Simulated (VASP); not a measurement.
# BaO: equation of state with PBE

BaO:

```
Ba O
1.0
     4.75922    0.00000    0.00000
     0.00000    4.75922    0.00000
     0.00000    0.00000    3.95136
Ba O
2 2
Direct
  0.50000 0.00000 0.72754
  0.00000 0.50000 0.27246
  0.00000 0.00000 0.00000
  0.50000 0.50000 0.00000
```

The cell comes from a database or a generator and needn't be the stable form of this composition.

| Item | Value |
| --- | --- |
| Program | VASP 6.6.1 |
| Task | equation of state |
| Functional | PBE |
| Potentials or basis | VASP PAW PBE potentials, release 64 (Ba_sv, O) |
| Cutoff | 520 eV |
| k mesh | 6 × 6 × 7 |
| Occupations | fermi-dirac, width 0.05 eV |
| Spin | no spin polarisation |
| Further INCAR settings | ALGO = Normal; EDIFF = 1e-07; NBANDS = 24 |

```json
{"Equilibrium volume": "22.42 Å³/atom", "Bulk modulus at fixed shape and positions": "62 GPa", "Pressure derivative of the bulk modulus": "4.5"}
```

Energy against volume, from the lowest point:
| volume (Å³/atom) | energy (meV/atom) |
| --- | --- |
| 21.032 | 18.57 |
| 21.480 | 8.17 |
| 21.927 | 2.12 |
| 22.375 | 0.00 |
| 22.822 | 1.36 |
| 23.270 | 5.88 |
| 23.717 | 13.19 |

All runs of the series together: 5.2 min on 1 thread of Intel(R) Xeon(R) 6975P-C (Granite Rapids), with other jobs on the host.

Caveat: the cell was scaled at fixed shape and fractional positions, which overstates the stiffness of a crystal with free parameters, most of all of layers and chains. The run has no spin-orbit coupling, so splittings on Ba are missing.
